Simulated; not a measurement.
Input

```yaml
crystal:
  lattice:
    - [0.0, 3.2456, 3.2456]
    - [3.2456, 0.0, 3.2456]
    - [3.2456, 3.2456, 0.0]
  atoms:
    - { symbol: Sn, position: [0.5, 0.5, 0.5] }
    - { symbol: Sn, position: [0.75, 0.75, 0.75] }
hamiltonian:
  xc: pbe
  pseudopotentials:
    kind: paw
    paw:
      Sn: "pseudopotentials/Sn.paw"
basis:
  ecutwfc: 420
  fft_grid_basis: typed
kpoints:
  mp_grid: { grid: [9, 9, 9], shift: [0, 0, 0] }
magnetization:
  spin_polarized: false
scf:
  occupations: { method: fermi_dirac, width: 0.1 }
relax:
  max_steps: 60
  f_tol: 0.01
  cell: {}
```

Output

```
Engine: dft, x86_64-unknown-linux-gnu
Pseudopotentials: kind: paw
Pseudopotential: Sn, paw, valence charge 14, recommended cutoff 420 eV (normal) 
Functional definition: PBE
  parameter kappa = 0.804
  parameter beta = 0.06672455060314922
  exchange = pbe_x(kappa = kappa, mu = beta*pi^2/3)
  correlation = pbe_c(beta = beta)
Crystal: 2 atoms, lattice volume = 68.378 Å³
Basis set: ecut = 420 eV, 1363 PW (Γ), exchange–correlation on 64×64×64 points (8 copies of the dense FFT grid, shifted against one another)
Bands: 18, of which v1, the nominal top of the filled ones, is band 14 counted from 1 (13 counted from 0)
Symmetry: 48 space group operations
Space group: Fd-3m (ITA 227), of the structure as read, at distance tolerance 4.1e-5 Å
k-points: 35 of 729
Non-local potential: Sn, projectors of the file, l = 0: 2, l = 1: 2, l = 2: 2, l = 3: 2
PAW form: soft (Blöchl's): semilocal exchange-correlation on the pseudo side does not see the compensation charge
PAW one-centre angular grid: Sn, 590 points (default); XC on 64 Gauss nodes
Initial density: superposition of atomic densities (neutral atoms: chi_scale 0, normalization atom), corrected by the library's trained network
Initial wavefunctions: pseudopotential atomic-orbital guess
Functional: x = pbe(κ = 0.804, μ = 0.2195149727645171), c = pbe(β = 0.06672455060314922)
SCF iter   1: F=—  HF=-12048.375537 eV  |F-HF|=—  |Δ(HF+E_count)|=         —  Δρ=7.00e-4  dr2=4.81e-4  ethr=1.77e-3  ⟨swp⟩=5.8  Hψ=3301  notcnv=0
SCF iter   2: F=—  HF=-12048.374492 eV  |F-HF|=—  |Δ(HF+E_count)|=   1.05e-3  Δρ=5.43e-4  dr2=4.21e-4  ethr=1.72e-6  ⟨swp⟩=2.0  Hψ=1408  notcnv=0
SCF iter   3: F=—  HF=-12048.374598 eV  |F-HF|=—  |Δ(HF+E_count)|=   1.06e-4  Δρ=3.17e-4  dr2=1.91e-4  ethr=1.50e-6  ⟨swp⟩=2.7  Hψ=1145  notcnv=0
SCF iter   4: F=—  HF=-12048.374716 eV  |F-HF|=—  |Δ(HF+E_count)|=   1.18e-4  Δρ=2.12e-4  dr2=4.12e-5  ethr=6.83e-7  ⟨swp⟩=3.0  Hψ=1152  notcnv=0
SCF iter   5: F=—  HF=-12048.374751 eV  |F-HF|=—  |Δ(HF+E_count)|=   3.57e-5  Δρ=1.26e-4  dr2=7.59e-6  ethr=1.47e-7  ⟨swp⟩=2.0  Hψ=781  notcnv=0
SCF iter   6: F=—  HF=-12048.374749 eV  |F-HF|=—  |Δ(HF+E_count)|=   2.30e-6  Δρ=3.16e-5  dr2=5.60e-7  ethr=2.71e-8  ⟨swp⟩=2.0  Hψ=1084  notcnv=0
SCF iter   7: F=-12048.374749 eV  HF=-12048.374749 eV  |F-HF|=4.35e-9  |Δ(HF+E_count)|=   1.92e-7  Δρ=4.50e-6  dr2=1.25e-8  ethr=3.57e-10  ⟨swp⟩=3.7  Hψ=2541  notcnv=0
SCF 1 converged in 7 iterations: F = -12048.374749 eV  dr2 = 1.25e-8
relax step   1: F+E_penalty+E_count = -12048.37474877 eV  Δ(F+E_penalty+E_count) = +0.000e0 eV  max|allowed force component| = 9.830e-18 eV/Å  Δτ_max = 0.0000 Å  P = +3.249 GPa  Ω = 68.378 Å³  (7 SCF iters, dr2 threshold 1.00e-7 eV, accepted)
...
SCF 4 converged in 5 iterations: F = -12048.424889 eV  dr2 = 9.23e-9
relax step   4: F+E_penalty+E_count = -12048.42488931 eV  Δ(F+E_penalty+E_count) = -2.903e-4 eV  max|allowed force component| = 2.604e-17 eV/Å  Δτ_max = 0.0000 Å  P = +0.014 GPa  Ω = 73.779 Å³  energy of the carried Pulay correction = -9.141e-4 eV  (5 SCF iters, dr2 threshold 8.37e-8 eV, accepted)
Initial wavefunctions: pseudopotential atomic-orbital guess (no wavefunctions were taken with the density)
iter 1 solved again at ethr=3.32e-7 eV; its pass at ethr=3.10e-3 eV (dr2=9.30e-5 eV) is discarded
SCF iter   1: F=—  HF=-12048.425732 eV  |F-HF|=—  |Δ(HF+E_count)|=         —  Δρ=6.58e-5  dr2=5.53e-7  ethr=3.32e-7  ⟨swp⟩=2.8  Hψ=4705  notcnv=0
SCF iter   2: F=—  HF=-12048.425730 eV  |F-HF|=—  |Δ(HF+E_count)|=   1.52e-6  Δρ=3.21e-5  dr2=1.47e-7  ethr=1.97e-9  ⟨swp⟩=2.0  Hψ=1123  notcnv=0
SCF iter   3: F=—  HF=-12048.425731 eV  |F-HF|=—  |Δ(HF+E_count)|=   2.96e-7  Δρ=8.83e-6  dr2=2.41e-8  ethr=5.24e-10  ⟨swp⟩=3.0  Hψ=1128  notcnv=0
SCF iter   4: F=—  HF=-12048.425731 eV  |F-HF|=—  |Δ(HF+E_count)|=   2.08e-8  Δρ=1.06e-6  dr2=1.39e-9  ethr=8.60e-11  ⟨swp⟩=2.0  Hψ=773  notcnv=0
SCF iter   5: F=—  HF=-12048.425731 eV  |F-HF|=—  |Δ(HF+E_count)|=   1.49e-9  Δρ=4.32e-7  dr2=2.63e-10  ethr=4.97e-12  ⟨swp⟩=2.1  Hψ=1132  notcnv=0
SCF iter   6: F=-12048.425731 eV  HF=-12048.425731 eV  |F-HF|=9.09e-12  |Δ(HF+E_count)|=  3.31e-10  Δρ=1.35e-7  dr2=1.18e-11  ethr=1.00e-12  ⟨swp⟩=4.7  Hψ=3082  notcnv=0
SCF 5 converged in 6 iterations: F = -12048.425731 eV  dr2 = 1.18e-11
relax step   5: F+E_penalty+E_count = -12048.42573056 eV  Δ(F+E_penalty+E_count) = -8.412e-4 eV  max|allowed force component| = 2.313e-17 eV/Å  Δτ_max = 0.0000 Å  P = +0.007 GPa  Ω = 73.779 Å³  stress off target by 7.39e-3 GPa  SCF on the basis re-selected at this cell (its energy is not comparable with the rows above)  (6 SCF iters)
basis re-selected at this cell: Δ(F+E_penalty+E_count) = -8.412e-4 eV, ΔP = -0.006 GPa vs the last step (what re-selecting the basis moved, of the pressure what is left beyond the Pulay correction that the steps carried, after the strain that the cell walked since its last selection, with what the two solves' SCF thresholds leave and, on support functions, any second-order correction that the steps lacked; it is no measure of the basis error at this ecutwfc). This SCF's stress stands 7.39e-3 GPa from its target on what of the cell is left free (relax.cell.stress_tol is 5.00e-2 GPa) and its largest allowed force component is 2.31e-17 eV/Å (relax.f_tol is 1.00e-2 eV/Å): within both
SCF converged after 6 iterations
Free energy (F): -12048.425731 eV
Harris-Foulkes:  -12048.425731 eV  (|F-HF|=9.09e-12)
Internal energy: -12048.416599 eV  (E = F + TS)
E sigma→0 (E₀):  -12048.421165 eV
Entropy (-TS):   -0.009131 eV (-4.566 meV/atom)
Fermi energy:    6.858677 eV
--- Per-component energies (eV) ---
  E_band       = -270.520919
  E_kinetic    = 372.978039
  E_local      = -2395.634342  (includes V_loc(G=0)·N_el)
  E_nonlocal   = -64.185647
  E_hartree    = 1360.621355
  E_xc         = -763.497935
  E_vxc        = -190.164075  (∫ρ·V_xc dr)
  E_paw        = -8275.162303  (= ΣΔE_a)
  E_vpaw       = -714.757422  (= ΣTr[D̂ρ^β])
  E_aug_tail   = -0.000001  (compensation charges beyond the density's cutoff)
  E_ewald      = -2283.535766
  E_smearing   = -0.009131  (= −TS)
  E_closure    = 0.000000  (closes the sum)
  Σ components = -12048.425731   (vs F -12048.425731, Δ=0.00e0)
--- Forces (eV/Å), atoms counted from 1 ---
  atom   1  Sn    -0.00000000    -0.00000000    -0.00000000
  atom   2  Sn     0.00000000    -0.00000000     0.00000000
  max |Σ_I F_I| component: 1.11e-17 eV/Å
--- Stress (GPa, compression-positive) ---
        0.007393       0.000000       0.000000
        0.000000       0.007393      -0.000000
        0.000000      -0.000000       0.007393
  P = ⅓ Tr σ = 0.0074 GPa (0.074 kbar)
--- Relaxed structure (4 steps of the walk, 4 accepted, 1 SCFs on fresh bases) ---
  F+E_penalty+E_count = -12048.42573056 eV   max|allowed force component| = 2.313e-17 eV/Å   (the final SCF, on the basis selected at the relaxed cell)
  cell:  # Å, volume = 73.7789 Å³
    - [1.847868513804791e-33, 3.3289000151757957, 3.3289000151757957]
    - [3.3289000151757957, 1.0127848067260124e-32, 3.3289000151757957]
    - [3.3289000151757957, 3.3289000151757957, 3.821529024671693e-33]
  atoms:
    - { symbol: Sn, position: [0.5, 0.5, 0.5] }
    - { symbol: Sn, position: [0.75, 0.75, 0.75] }
```

The PBE relaxation behind this (2 atoms in its input) took 15 s of wall time on one thread (processor not recorded). The program was a development build.
